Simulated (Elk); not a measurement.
## Fe3Ge under changes of volume

One of the cells (12.262 Å³/atom); the others are scaled copies at fixed shape and fractional positions:

```
CELL_PARAMETERS angstrom
3.66050 0.00000 0.00000
0.00000 3.66050 0.00000
0.00000 0.00000 3.66050
ATOMIC_POSITIONS crystal
Ge 0.00000 0.00000 0.00000
Fe 0.50000 0.00000 0.50000
Fe 0.50000 0.50000 0.00000
Fe 0.00000 0.50000 0.50000
```

The cell comes from a database or a generator and needn't be the stable form of this composition.

* Program: Elk 11.2.3 (patched build)
* Functional: PBEsol
* Potentials or basis: APW+lo converged
* rgkmax: 10
* k mesh: 7 × 7 × 7
* Occupations: fermi-dirac, width 0.05 eV
* Spin: collinear spin, ferromagnetic start
* Seed fields in the spheres: [0.0, 3.0, 3.0, 3.0] a.u.

| volume (Å³/atom) | energy over the lowest point (meV/atom) | moment (μB per cell) |
| --- | --- | --- |
| 11.526 | 0.00 | 6.22 |
| 11.772 | 4.36 | 6.27 |
| 12.017 | ? | ? |
| 12.262 | 30.64 | 6.40 |
| 12.507 | 51.01 | 6.50 |
| 12.752 | 74.87 | 6.68 |
| 12.998 | 100.77 | 6.91 |

**Question.** What does the run at 12.017 Å³/atom give?

**Answer.** Energy over the lowest point 14.89 meV/atom; moment 6.33 μB per cell.

Worked out: A Birch-Murnaghan fit of order 3 (a polynomial in V^(-2/3)) to the other rows has its minimum at 11.52 Å³/atom, just outside them, with B0 = V·E''(V) = 248 GPa (rough, since the energies scatter). It gives 14.86 meV/atom at 12.017 Å³/atom, against the run's 14.89. A parabola through the other rows of the moment, of slope 0.29 μB per Å³/atom there, gives 6.30 μB, against the run's 6.33.

Energies are extrapolated to zero smearing.

Caveats: no other magnetic states were tried; some core charge leaks from the spheres.

Timing: 7 timed runs behind this (PBEsol equation of state; inputs of 4 atoms) took 3.1 to 3.4 min of wall time each (median 3.2 min), on 4 threads of Arm Neoverse V1. Launch command: `OMP_NUM_THREADS=4 elk`. The hosts were shared with other jobs, which can slow a run.
